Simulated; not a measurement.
Space group Pm-3m (No. 221). a = 3.270 Å, b = 3.270 Å, c = 3.270 Å, α = 90.00°, β = 90.00°, γ = 90.00°
| atom | site | symmetry | x | y | z |
| --- | --- | --- | --- | --- | --- |
| Zr | 1b | m-3m | 0.5000 | 0.5000 | 0.5000 |
| Ru | 1a | m-3m | 0.0000 | 0.0000 | 0.0000 |

Equation of state of this ZrRu structure (not necessarily the ground state), with shape and atoms relaxed at each volume where symmetry leaves them free. It has no gap at any of these volumes. Theory: DFT PBE, scalar-relativistic, plane waves, PAW.

Cutoff 420 eV; k points 14×14×14 on the computed 2-atom cell (Γ-centred); Gaussian smearing, width 0.10 eV; no spin polarisation.

```json
{"V (Å³/atom)": "15.387", "E − E(largest V) (meV/atom)": "93.16", "P (GPa)": "30.30"}
{"V (Å³/atom)": "15.911", "E − E(largest V) (meV/atom)": "9.91", "P (GPa)": "20.86"}
{"V (Å³/atom)": "16.436", "E − E(largest V) (meV/atom)": "-44.78", "P (GPa)": "12.80"}
{"V (Å³/atom)": "16.960", "E − E(largest V) (meV/atom)": "-75.05", "P (GPa)": "5.90"}
{"V (Å³/atom)": "17.485", "E − E(largest V) (meV/atom)": "-84.43", "P (GPa)": "-0.01"}
{"V (Å³/atom)": "18.009", "E − E(largest V) (meV/atom)": "-75.91", "P (GPa)": "-5.08"}
{"V (Å³/atom)": "18.534", "E − E(largest V) (meV/atom)": "-52.00", "P (GPa)": "-9.42"}
{"V (Å³/atom)": "19.233", "E − E(largest V) (meV/atom)": "0.00", "P (GPa)": "-14.24"}
```

Task: Fit a third-order Birch–Murnaghan equation to E(V).

Result: V0 = 17.48 Å³/atom, B0 = 182 GPa, B0' = 4.1.

Wall time of the runs with 2 atoms in the input, where recorded: PBE single point (7 runs), 3.3 to 5.2 s each; PBE cell relaxation, 22 s. They ran on one thread of Arm Neoverse V1. Launch command: `dft run input.yaml --threads 1 --pin off --max-ram 2560MiB --backend cpu --events-out ev --progress --plain --runs-dir out`. The times give a sense of scale, and aren't a controlled comparison. The hosts were shared, so the times are rough. The program was a development build.
